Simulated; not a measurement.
## Nb2C polymorphs, one row open

Method: DFT PBE, scalar-relativistic, plane waves, PAW. All cells share a 420 eV cutoff and Γ-centred k meshes spaced at most about 0.3 Å⁻¹ (about 0.25 or finer for metals, 2π included). No spin polarisation.

Temperature and zero-point effects are left out. Rows are sorted by volume; energies count from the lowest form computed. Coordination counts C atoms around Nb (those within 1.25 times the shortest such distance or 1.15 times the sum of covalent radii; a slash parts the counts of unlike sites). The table shows 6 of 8 forms computed.

```
row                             form             source  atoms  coordination  V (Å³/atom)  gap on mesh (eV)  ΔE (meV/atom)
  1                           I4/mmm           invented      3          Nb 4         13.6                 0            739
  2                             Pmmm           invented      6        Nb 2/4         13.9                 0            323
  3            anti-CaCl2 type, Pnnm           invented      6          Nb 3         14.0                 0              6
  4                           P4/mmm           invented      3          Nb 4         14.1                 0              ?
  5                             Pnma  Materials Project     12          Nb 3         14.1                 0              0
  6  anti-cadmium iodide type, P-3m1  Materials Project      3          Nb 3         14.2                 0             16
```

The cell of row 4:

```cif
data_structure
_symmetry_space_group_name_H-M 'P4/mmm'
_symmetry_Int_Tables_number 123
_cell_length_a 3.8392
_cell_length_b 3.8392
_cell_length_c 2.8649
_cell_angle_alpha 90.000
_cell_angle_beta 90.000
_cell_angle_gamma 90.000
_cell_volume 42.23
loop_
_atom_site_label
_atom_site_type_symbol
_atom_site_symmetry_multiplicity
_atom_site_Wyckoff_symbol
_atom_site_fract_x
_atom_site_fract_y
_atom_site_fract_z
_atom_site_occupancy
Nb1 Nb 2 f 0.50000 0.00000 0.00000 1
C1 C 1 d 0.50000 0.50000 0.50000 1
```

Question: Estimate the missing energy, and say where the row ranks.

Answer: 0.82 eV/atom, which puts it above row 1, the highest in the table. Counting C atoms around Nb, row 4 has Nb 4 and the lowest form (row 5) has Nb 3. Shaken at random and relaxed again, this cell falls into a cell with space group Pmmm (No. 47), 0.50 eV/atom lower, so it is a saddle point or a shallow minimum.

The Crystallography Open Database (COD) lists this formula in space group No. 51, and no cell compared here matches those entries.

Cells without such a test can be saddle points. Some types were kept out of the candidates beforehand, so the set may lack a known form.
